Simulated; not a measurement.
# CrAgS2 (R3m): a series of runs

One crystal, CrAgS2, is run at these levels: LDA; tasks: single point, equation of state.

Program: an electronic-structure code. These are calculated values, not measurements. Logs are shortened: lines on timing, memory, paths and dates and some standing lists are left out, and cuts for length are marked.

### Step 1. The structure

The structure is trigonal, space group R3m (No. 160). The conventional cell has a = 3.497 Å, b = 3.497 Å, c = 20.481 Å, α = 90.00°, β = 90.00°, γ = 120.00°. Ag (site symmetry 3m) has 4 S at 2.36 to 2.71 Å as nearest neighbours. Around Cr (site symmetry 3m) lie 6 S at 2.39 to 2.45 Å. S (site symmetry 3m) is surrounded by 3 Cr at 2.45 Å and 3 Ag at 2.71 Å. S (site symmetry 3m) has 1 Ag at 2.36 Å and 3 Cr at 2.39 Å as nearest neighbours.

### Step 2. Single point, LDA, collinear spin, ferromagnetic start, 16.99 Å³/atom (volume scaled by 0.94)

input.yaml reads:

```yaml
crystal:
  lattice:
    - [1.7130022283, 0.9890022976, 6.6876343642]
    - [-1.7130022283, 0.9890022976, 6.6876343642]
    - [0.0, -1.9780045953, 6.6876343642]
  atoms:
    - { symbol: Ag, position: [0.844, 0.844, 0.844] }
    - { symbol: Cr, position: [0.0, 0.0, 0.0], spin: 3.0 }
    - { symbol: S, position: [0.2659, 0.2659, 0.2659] }
    - { symbol: S, position: [0.7287, 0.7287, 0.7287] }
kpoints:
  mp_grid: { grid: [9, 9, 9] }
scf:
  occupations: { method: fermi_dirac, width: 0.05 }
hamiltonian:
  xc: lda
  pseudopotentials: { kind: all_electron, lapw: { basis_error: 0.002 } }
magnetization:
  spin_polarized: true
output:
  forces: true
  stress: true
  eigenvalues: true
```

Potentials or basis: all-electron LAPW, scalar-relativistic.

Run with:

```console
$ dft run input.yaml --threads 4 --pin off --max-ram 12288MiB --backend cpu --events-out ev --progress --plain --runs-dir out
```

Output:

```text
Warning: RAYON_NUM_THREADS=4 ignored (pool sized by the plan → 4); use --threads N
LAPW: plane waves up to 8.562 Å⁻¹, error target 2.0e-3 eV per atom; small_component_spin mean_spin; S in spheres of 1.004 Å, 14 of its electrons in bands, Dirac shells []; Cr in spheres of 1.309 Å, 14 of its electrons in bands, Dirac shells []; Ag in spheres of 1.309 Å, 29 of its electrons in bands, Dirac shells [] (how accurate: hamiltonian.pseudopotentials.lapw.basis_error, Limitations)
Engine: dft, x86_64-unknown-linux-gnu
Pseudopotentials: kind: all_electron
Pseudopotential: Ag, LAPW, valence charge 29, lapw/all_electron/scalar/gaussian/Ag, Koelling and Harmon's equation, gaussian nucleus
Pseudopotential: Cr, LAPW, valence charge 14, lapw/all_electron/scalar/gaussian/Cr, Koelling and Harmon's equation, gaussian nucleus
Pseudopotential: S, LAPW, valence charge 14, lapw/all_electron/scalar/gaussian/S, Koelling and Harmon's equation, gaussian nucleus
Functional definition: SPW92
  exchange = slater_x
  correlation = pw_c
Crystal: 4 atoms, lattice volume = 67.980 Å³
Basis set: ecut = 279.28230201574405 eV, 733 PW (Γ), FFT grids on a1−a3, a2−a3, a3, exchange–correlation at level 2
Bands: 45, of which v1, the nominal top of the filled ones, is band 36 counted from 1 (35 counted from 0)
Symmetry: 6 space group operations
Space group: R3m (ITA 160), of the structure as read, at distance tolerance 4.1e-5 Å
Magnetic group: BNS 160.65 (UNI 1295), of the structure as read, at distance tolerance 4.1e-5 Å
k-points: 85 of 729 (time reversal used)
Non-local potential: Ag, projectors of the file, none
Non-local potential: Cr, projectors of the file, none
Non-local potential: S, projectors of the file, none
Initial density: superposition of atomic densities (chi_scale 0.1, normalization cell, long waves kept (reshape's long-wave potential 0.12 eV rms))
Starting moments: Σ|m| = 3 μB on 1 of 4 sites
Initial wavefunctions: plane waves of lowest kinetic energy (no species holds an atomic orbital)
Functional: x = slater, c = lda
iter 1 solved again at ethr=4.73e-3 eV; its pass at ethr=1.00e-1 eV (dr2=3.36e0 eV) is discarded
SCF iter   1: F=—  HF=-194727.792803 eV  |F-HF|=—  |Δ(HF+E_count)|=         —  Δρ=2.59e-2 (↑2.25e-2 ↓2.59e-2)  dr2=3.37e0  dr2_m=1.21e-2  M=2.923 μB ∫|m|=2.981 μB  β_m=0.30  ethr=4.73e-3  ⟨swp⟩=2.0  Hψ=49750  notcnv=0
Mixer restart at iter 1: flushing history
preconditioner: auto → Kerker (q_TF=auto, 2.748 Å⁻¹)  [metal: Δε(μ)=0.015 eV  Ē_g=9.687 eV  σ=0.050 eV  W_gap=0.07  n_scr=28 (ndim 8)  ℏωp=24.3 eV  f_vac=0.033  D(μ)=0.93/eV (n_scr^D=2)]
spin=Collinear: Kerker preconditioning applied to the charge; magnetization (m = ρ↑ − ρ↓) channel mixes plain (no charge-response kernel on spin).
SCF iter   2: F=—  HF=-194727.463072 eV  |F-HF|=—  |Δ(HF+E_count)|=   3.30e-1  Δρ=1.55e-2 (↑1.17e-2 ↓1.55e-2)  dr2=1.40e0  dr2_m=1.24e-2  M=2.989 μB ∫|m|=3.083 μB  β_m=0.33  ethr=4.73e-3  ⟨swp⟩=2.1  Hψ=21611  notcnv=0
preconditioner: auto → Resta (q_TF=auto, 2.748 Å⁻¹)  ε∞=7.1  [insulator: Δε(μ)=0.190 eV  Ē_g=9.813 eV  σ=0.050 eV  W_gap=0.72  n_scr=28 (ndim 8)  ℏωp=24.3 eV  f_vac=0.029  D(μ)=0.21/eV (n_scr^D=0)  ε∞_Penn≈7.1]
spin=Collinear: Resta preconditioning applied to the charge; magnetization (m = ρ↑ − ρ↓) channel mixes plain (no charge-response kernel on spin).
SCF iter   3: F=—  HF=-194727.355108 eV  |F-HF|=—  |Δ(HF+E_count)|=   1.08e-1  Δρ=1.06e-2 (↑7.86e-3 ↓1.06e-2)  dr2=6.00e-1  dr2_m=5.78e-3  M=2.989 μB ∫|m|=3.097 μB  β_m=0.58  ethr=1.97e-3  ⟨swp⟩=2.0  Hψ=21593  notcnv=0
iter 4 solved again at ethr=1.70e-5 eV; its pass at ethr=8.44e-4 eV (dr2=1.21e-2 eV) is discarded
SCF iter   4: F=—  HF=-194727.305362 eV  |F-HF|=—  |Δ(HF+E_count)|=   4.97e-2  Δρ=1.74e-3 (↑1.58e-3 ↓1.74e-3)  dr2=1.21e-2  dr2_m=1.80e-4  M=2.989 μB ∫|m|=3.130 μB  β_m=0.68  ethr=1.70e-5  ⟨swp⟩=2.0  Hψ=38379  notcnv=0
SCF iter   5: F=—  HF=-194727.308531 eV  |F-HF|=—  |Δ(HF+E_count)|=         —  Δρ=1.22e-3 (↑1.22e-3 ↓1.08e-3)  dr2=9.55e-3  dr2_m=1.39e-5  M=2.986 μB ∫|m|=3.126 μB  β_m=0.53  ethr=1.70e-5  ⟨swp⟩=2.4  Hψ=21552  notcnv=0
the basis was enlarged: its passes take 492.3 KiB over the memory plan, 4 of 4 planned eigensolver slots
SCF iter   6: F=—  HF=-194727.303596 eV  |F-HF|=—  |Δ(HF+E_count)|=   4.94e-3  Δρ=4.57e-4 (↑4.39e-4 ↓4.57e-4)  dr2=8.39e-4  dr2_m=1.11e-6  M=2.987 μB ∫|m|=3.129 μB  β_m=0.67  ethr=1.34e-5  ⟨swp⟩=2.0  Hψ=20846  notcnv=0
SCF iter   7: F=—  HF=-194727.303544 eV  |F-HF|=—  |Δ(HF+E_count)|=   5.20e-5  Δρ=1.45e-4 (↑1.45e-4 ↓1.41e-4)  dr2=7.48e-5  dr2_m=1.54e-7  M=2.987 μB ∫|m|=3.129 μB  β_m=0.83  ethr=1.18e-6  ⟨swp⟩=2.0  Hψ=20845  notcnv=0
SCF iter   8: F=—  HF=-194727.303553 eV  |F-HF|=—  |Δ(HF+E_count)|=   8.63e-6  Δρ=4.13e-5 (↑3.85e-5 ↓4.13e-5)  dr2=1.54e-5  dr2_m=1.40e-8  M=2.987 μB ∫|m|=3.129 μB  β_m=0.86  ethr=1.05e-7  ⟨swp⟩=2.0  Hψ=20845  notcnv=0
SCF iter   9: F=—  HF=-194727.303548 eV  |F-HF|=—  |Δ(HF+E_count)|=   5.18e-6  Δρ=1.59e-5 (↑1.59e-5 ↓1.35e-5)  dr2=1.08e-6  dr2_m=4.07e-9  M=2.987 μB ∫|m|=3.129 μB  β_m=0.84  ethr=2.16e-8  ⟨swp⟩=2.0  Hψ=20845  notcnv=0
SCF iter  10: F=—  HF=-194727.303547 eV  |F-HF|=—  |Δ(HF+E_count)|=   1.20e-7  Δρ=7.05e-6 (↑7.05e-6 ↓6.77e-6)  dr2=2.56e-7  dr2_m=1.78e-10  M=2.987 μB ∫|m|=3.129 μB  β_m=0.90  ethr=1.53e-9  ⟨swp⟩=2.0  Hψ=20849  notcnv=0
SCF iter  11: F=—  HF=-194727.303547 eV  |F-HF|=—  |Δ(HF+E_count)|=   9.96e-8  Δρ=1.78e-6 (↑1.69e-6 ↓1.78e-6)  dr2=1.06e-8  dr2_m=2.21e-11  M=2.987 μB ∫|m|=3.129 μB  β_m=0.95  ethr=3.61e-10  ⟨swp⟩=2.0  Hψ=20845  notcnv=0
SCF iter  12: F=-194727.303547 eV  HF=-194727.303547 eV  |F-HF|=9.37e-9  |Δ(HF+E_count)|=  8.73e-10  Δρ=7.96e-7 (↑7.96e-7 ↓6.70e-7)  dr2=3.33e-9  dr2_m=6.04e-12  M=2.987 μB ∫|m|=3.129 μB  ethr=1.49e-11  ⟨swp⟩=2.0  Hψ=20848  notcnv=0
SCF 1 converged in 12 iterations: F = -194727.303547 eV  dr2 = 3.33e-9
SCF converged after 12 iterations
Magnetization: 2.9869 μB (36.9934 up, 34.0066 down)
Absolute magnetization: 3.1292 μB (∫|ρ↑−ρ↓|)
Spin contamination: 0.0521 ħ² per cell (⟨S²⟩ above its minimum at these occupations)
Per-site moments (μB) at R_I (Å): [(0.03230589162923536, 1.309088553376507), (2.7893004204486616, 1.309088553376507), (0.008104801443465703, 1.0041641387301203), (-0.027893437315620773, 1.0041641387301203)]
Free energy (F): -194727.303547 eV
Harris-Foulkes:  -194727.303547 eV  (|F-HF|=9.37e-9)
Internal energy: -194727.301020 eV  (E = F + TS)
E sigma→0 (E₀):  -194727.302284 eV
Entropy (-TS):   -0.002527 eV (-0.632 meV/atom)
Fermi energy:    12.212577 eV
--- Per-component energies (eV) ---
  E_band       = -6366.785024
  E_kinetic    = 201664.092050
  E_xc         = -6536.367942
  E_electrostatic = -389855.025129  (all electrons and nuclei)
  E_smearing   = -0.002527  (= −TS)
  E_closure    = 0.000000  (closes the sum)
  E_atoms      = -194701.901269  (free atoms, spherical and without spin; not in F)
  Σ components = -194727.303547   (vs F -194727.303547, Δ=0.00e0)
  Basis errors (estimates in eV, not in F): energy 7.5e-4 per atom: plane waves 6.5e-4 (3.8e-4 summed), levels above the bands 3.2e-76, relativity 5.7e-9, radial functions 9.9e-5, core shells 9.7e-8; eigenvalues (radial functions only) 3.8e-6; not estimated: angular momenta, meshes, grids; target (lapw.basis_error) 2.0e-3; muffin-tin radii S 1.004 Å, Cr 1.309 Å, Ag 1.309 Å
--- Forces (eV/Å), atoms counted from 1 ---
  atom   1  Ag     0.00000000    -0.00000000     0.55959365
  atom   2  Cr     0.00000000     0.00000000    -0.13849890
  atom   3  S      0.00000000    -0.00000000     0.06151387
  atom   4  S      0.00000000     0.00000000    -0.48259596
  max |Σ_I F_I| component: 1.27e-5 eV/Å
--- Stress (GPa, compression-positive) ---
       -1.548782      -0.000000      -0.000000
       -0.000000      -1.548782      -0.000000
       -0.000000      -0.000000      -1.503257
  P = ⅓ Tr σ = -1.5336 GPa (-15.336 kbar)
--- Band table (eV; the first three rows and the last of 170) ---
  k-point 0 ↑: bands = ["-343.0540", "-343.0540", "-343.0154", "-343.0154", "-343.0131", "-192.6440", "-192.5519", "-138.3568", "-138.3329", "-138.3329", "-138.2722", "-138.2332", "-138.2332", "-79.3852", "-59.9092", "-43.0380", "-42.9130", "-42.9130", "-31.6281", "-31.5891", "-31.5891", "-2.5951", "-1.0036", "5.0759", "6.8499", "7.5869", "7.5869", "7.9516", "7.9516", "8.3519", "8.3519", "10.4495", "10.7335", "10.7335", "10.8906", "11.8100", "11.8100", "14.1386", "14.3498", "14.3498", "17.6098", "19.8481", "20.0943", "20.0943", "21.9546"]
  k-point 1 ↑: bands = ["-343.0540", "-343.0540", "-343.0154", "-343.0154", "-343.0131", "-192.6440", "-192.5519", "-138.3568", "-138.3329", "-138.3329", "-138.2722", "-138.2332", "-138.2332", "-79.3851", "-59.9089", "-43.0378", "-42.9147", "-42.9135", "-31.6274", "-31.5937", "-31.5902", "-2.4520", "-0.9556", "5.2374", "6.8999", "7.4796", "7.5890", "7.7375", "7.9661", "8.1680", "8.4265", "10.2522", "10.4920", "10.6802", "11.0281", "11.5653", "11.9829", "13.7246", "14.2071", "14.7134", "18.2430", "19.7266", "20.1811", "20.5543", "20.8697"]
  k-point 2 ↑: bands = ["-343.0540", "-343.0540", "-343.0154", "-343.0154", "-343.0131", "-192.6440", "-192.5519", "-138.3568", "-138.3329", "-138.3329", "-138.2722", "-138.2332", "-138.2332", "-79.3849", "-59.9081", "-43.0374", "-42.9190", "-42.9146", "-31.6256", "-31.6052", "-31.5930", "-2.0526", "-0.8332", "5.6451", "6.8488", "7.0399", "7.4472", "7.5328", "8.0371", "8.0933", "8.5675", "9.2394", "10.1766", "10.7040", "11.1586", "11.6204", "12.0659", "13.0867", "13.9979", "15.4822", "18.2486", "19.1384", "20.2808", "20.7133", "21.5049"]
  k-point 84 ↓: bands = ["-343.0515", "-343.0515", "-343.0128", "-343.0128", "-343.0042", "-192.6428", "-192.5647", "-138.3547", "-138.3331", "-138.3331", "-138.2839", "-138.2521", "-138.2521", "-79.3731", "-57.1867", "-43.0179", "-42.9057", "-42.9045", "-29.0198", "-28.9247", "-28.9205", "-2.1616", "-1.1637", "5.9809", "7.2798", "7.5569", "7.7346", "7.9442", "8.0258", "8.1838", "9.4715", "9.5723", "10.6764", "11.0980", "13.0598", "13.3311", "13.9053", "14.8751", "15.5761", "16.3800", "18.0314", "19.2975", "20.4212", "21.1501", "21.5081"]
```

Run time: 62 s. Hardware: 4 threads of AMD EPYC 7R13 (Zen 3), shared host; peak memory 1 GiB.

Results:

```
Free energy            : -194727.3035 eV
Pressure               : -1.5 GPa
Largest force          : 0.560 eV/Å
Band gap on the k mesh : 0.19 eV, indirect (least direct gap 0.38 eV)
Net moment             : 2.99 μB per cell
Absolute moment        : 3.13 μB per cell
Site moments           : Ag +0.03; Cr +2.79; S +0.01, -0.03 μB
```

Caveat: an odd mesh through Γ misses points on the zone boundary, where band edges often lie; a cell with one magnetic atom can't hold antiferromagnetic order, which such compounds often take.

### Step 3. Single point, LDA, collinear spin, ferromagnetic start, 17.36 Å³/atom (volume scaled by 0.96)

input.yaml, as its differences from that of step 2:

```diff
@@ -2,5 +2,5 @@
   lattice:
-    - [1.7130022283, 0.9890022976, 6.6876343642]
-    - [-1.7130022283, 0.9890022976, 6.6876343642]
-    - [0.0, -1.9780045953, 6.6876343642]
+    - [1.7250660218, 0.995967332, 6.7347319326]
+    - [-1.7250660218, 0.995967332, 6.7347319326]
+    - [0.0, -1.9919346641, 6.7347319326]
   atoms:
```

Potentials or basis: all-electron LAPW, scalar-relativistic.

Run with:

```console
$ dft run input.yaml --threads 4 --pin off --max-ram 12288MiB --backend cpu --events-out ev --progress --plain --runs-dir out
```

It took 59 s on 4 threads of AMD EPYC 7R13 (Zen 3), shared host; peak memory 1 GiB.

It converged, with:

| Property | Result |
| --- | --- |
| Free energy | -194727.2802 eV |
| Pressure | -3.6 GPa |
| Largest force | 0.537 eV/Å |
| Band gap on the k mesh | 0.28 eV, indirect (least direct gap 0.48 eV) |
| Net moment | 2.99 μB per cell |
| Absolute moment | 3.16 μB per cell |
| Site moments | Ag +0.03; Cr +2.82; S +0.00, -0.03 μB |

Caveat: an odd mesh through Γ misses points on the zone boundary, where band edges often lie; a cell with one magnetic atom can't hold antiferromagnetic order, which such compounds often take.

### Step 4. Single point, LDA, collinear spin, ferromagnetic start, 17.72 Å³/atom (volume scaled by 0.98)

input.yaml, as its differences from that of step 3:

```diff
@@ -2,5 +2,5 @@
   lattice:
-    - [1.7250660218, 0.995967332, 6.7347319326]
-    - [-1.7250660218, 0.995967332, 6.7347319326]
-    - [0.0, -1.9919346641, 6.7347319326]
+    - [1.7369634048, 1.0028362893, 6.7811798275]
+    - [-1.7369634048, 1.0028362893, 6.7811798275]
+    - [0.0, -2.0056725787, 6.7811798275]
   atoms:
```

Run with:

```console
$ dft run input.yaml --threads 4 --pin off --max-ram 12288MiB --backend cpu --events-out ev --progress --plain --runs-dir out
```

Wall time 58 s (4 threads of AMD EPYC 7R13 (Zen 3), shared host); peak memory 1 GiB.

Results (log left out):

| Quantity | Value |
| --- | --- |
| Free energy | -194727.2393 eV |
| Pressure | -5.4 GPa |
| Largest force | 0.588 eV/Å |
| Band gap on the k mesh | 0.36 eV, indirect (least direct gap 0.57 eV) |
| Net moment | 3.00 μB per cell |
| Absolute moment | 3.18 μB per cell |
| Site moments | Ag +0.03; Cr +2.85; S -0.01, -0.04 μB |

Caveat: an odd mesh through Γ misses points on the zone boundary, where band edges often lie; a cell with one magnetic atom can't hold antiferromagnetic order, which such compounds often take.

### Step 5. Single point, LDA, collinear spin, ferromagnetic start, 18.08 Å³/atom

input.yaml, as its differences from that of step 4:

```diff
@@ -2,5 +2,5 @@
   lattice:
-    - [1.7369634048, 1.0028362893, 6.7811798275]
-    - [-1.7369634048, 1.0028362893, 6.7811798275]
-    - [0.0, -2.0056725787, 6.7811798275]
+    - [1.7487, 1.0096124157, 6.827]
+    - [-1.7487, 1.0096124157, 6.827]
+    - [0.0, -2.0192248315, 6.827]
   atoms:
```

Run with:

```console
$ dft run input.yaml --threads 4 --pin off --max-ram 12288MiB --backend cpu --events-out ev --progress --plain --runs-dir out
```

Wall time 60 s (4 threads of AMD EPYC 7R13 (Zen 3), shared host); peak memory 1 GiB.

Results (log left out):

```
Free energy            : -194727.1827 eV
Pressure               : -7.1 GPa
Largest force          : 0.636 eV/Å
Band gap on the k mesh : 0.44 eV, indirect (least direct gap 0.65 eV)
Net moment             : 3.00 μB per cell
Absolute moment        : 3.21 μB per cell
Site moments           : Ag +0.02; Cr +2.88; S -0.01, -0.05 μB
```

Caveat: an odd mesh through Γ misses points on the zone boundary, where band edges often lie; a cell with one magnetic atom can't hold antiferromagnetic order, which such compounds often take.

### Step 6. Single point, LDA, collinear spin, ferromagnetic start, 18.44 Å³/atom (volume scaled by 1.02)

input.yaml, as its differences from that of step 5:

```diff
@@ -2,5 +2,5 @@
   lattice:
-    - [1.7487, 1.0096124157, 6.827]
-    - [-1.7487, 1.0096124157, 6.827]
-    - [0.0, -2.0192248315, 6.827]
+    - [1.7602811322, 1.0162987855, 6.8722132382]
+    - [-1.7602811322, 1.0162987855, 6.8722132382]
+    - [0.0, -2.0325975711, 6.8722132382]
   atoms:
```

Potentials or basis: all-electron LAPW, scalar-relativistic.

Run with:

```console
$ dft run input.yaml --threads 4 --pin off --max-ram 12288MiB --backend cpu --events-out ev --progress --plain --runs-dir out
```

Run time: 49 s. Hardware: 4 threads of AMD EPYC 7R13 (Zen 3), shared host; peak memory 0.96 GiB.

The run converged. Its results:

| Property | Result |
| --- | --- |
| Free energy | -194727.1121 eV |
| Pressure | -8.5 GPa |
| Largest force | 0.680 eV/Å |
| Band gap on the k mesh | 0.51 eV, indirect (least direct gap 0.67 eV) |
| Net moment | 3.00 μB per cell |
| Absolute moment | 3.24 μB per cell |
| Site moments | Ag +0.02; Cr +2.91; S -0.02, -0.05 μB |

Caveat: an odd mesh through Γ misses points on the zone boundary, where band edges often lie; a cell with one magnetic atom can't hold antiferromagnetic order, which such compounds often take.

### Step 7. Single point, LDA, collinear spin, ferromagnetic start, 18.80 Å³/atom (volume scaled by 1.04)

input.yaml, as its differences from that of step 6:

```diff
@@ -2,5 +2,5 @@
   lattice:
-    - [1.7602811322, 1.0162987855, 6.8722132382]
-    - [-1.7602811322, 1.0162987855, 6.8722132382]
-    - [0.0, -2.0325975711, 6.8722132382]
+    - [1.7717118495, 1.0228983132, 6.9168392499]
+    - [-1.7717118495, 1.0228983132, 6.9168392499]
+    - [0.0, -2.0457966265, 6.9168392499]
   atoms:
```

Run with:

```console
$ dft run input.yaml --threads 4 --pin off --max-ram 12288MiB --backend cpu --events-out ev --progress --plain --runs-dir out
```

It took 53 s on 4 threads of AMD EPYC 7R13 (Zen 3), shared host; peak memory 0.95 GiB.

The run converged. Its results:

| Property | Result |
| --- | --- |
| Free energy | -194727.0293 eV |
| Pressure | -9.8 GPa |
| Largest force | 0.722 eV/Å |
| Band gap on the k mesh | 0.58 eV, indirect (least direct gap 0.68 eV) |
| Net moment | 3.00 μB per cell |
| Absolute moment | 3.27 μB per cell |
| Site moments | Ag +0.02; Cr +2.94; S -0.03, -0.06 μB |

Caveat: an odd mesh through Γ misses points on the zone boundary, where band edges often lie; a cell with one magnetic atom can't hold antiferromagnetic order, which such compounds often take.

### Step 8. Single point, LDA, collinear spin, ferromagnetic start, 19.16 Å³/atom (volume scaled by 1.06)

input.yaml, as its differences from that of step 7:

```diff
@@ -2,5 +2,5 @@
   lattice:
-    - [1.7717118495, 1.0228983132, 6.9168392499]
-    - [-1.7717118495, 1.0228983132, 6.9168392499]
-    - [0.0, -2.0457966265, 6.9168392499]
+    - [1.7829969426, 1.0294137647, 6.9608967387]
+    - [-1.7829969426, 1.0294137647, 6.9608967387]
+    - [0.0, -2.0588275296, 6.9608967387]
   atoms:
```

Run with:

```console
$ dft run input.yaml --threads 4 --pin off --max-ram 12288MiB --backend cpu --events-out ev --progress --plain --runs-dir out
```

It took 49 s on 4 threads of AMD EPYC 7R13 (Zen 3), shared host; peak memory 0.94 GiB.

The run converged. Its results:

```yaml
Free_energy: -194726.9356 eV
Pressure: -10.9 GPa
Largest_force: 0.761 eV/Å
Band_gap_on_the_k_mesh: 0.58 eV, indirect (least direct gap 0.68 eV)
Net_moment: 3.00 μB per cell
Absolute_moment: 3.30 μB per cell
Site_moments: Ag +0.01; Cr +2.96; S -0.03, -0.07 μB
```

Caveat: an odd mesh through Γ misses points on the zone boundary, where band edges often lie; a cell with one magnetic atom can't hold antiferromagnetic order, which such compounds often take.

### Step 9. Equation of state, LDA, collinear spin, ferromagnetic start

Potentials or basis: all-electron LAPW, scalar-relativistic.

No new run: the results of the series are fitted here.

Results:

| Item | Value |
| --- | --- |
| Equilibrium volume | 16.75 Å³/atom (rough: see the caveat) |
| Bulk modulus at fixed shape and positions | 111 GPa (rough) |

Energy against volume, from the lowest point:
```
volume (Å³/atom)  energy (meV/atom)
          16.995               0.00
          17.357               5.83
          17.718              16.07
          18.080              30.22
          18.441              47.85
          18.803              68.57
          19.164              91.99
```

Caveat: the minimum lies near or beyond the end of the volumes run; the cell was scaled at fixed shape and fractional positions, which overstates the stiffness of a crystal with free parameters, most of all of layers and chains.
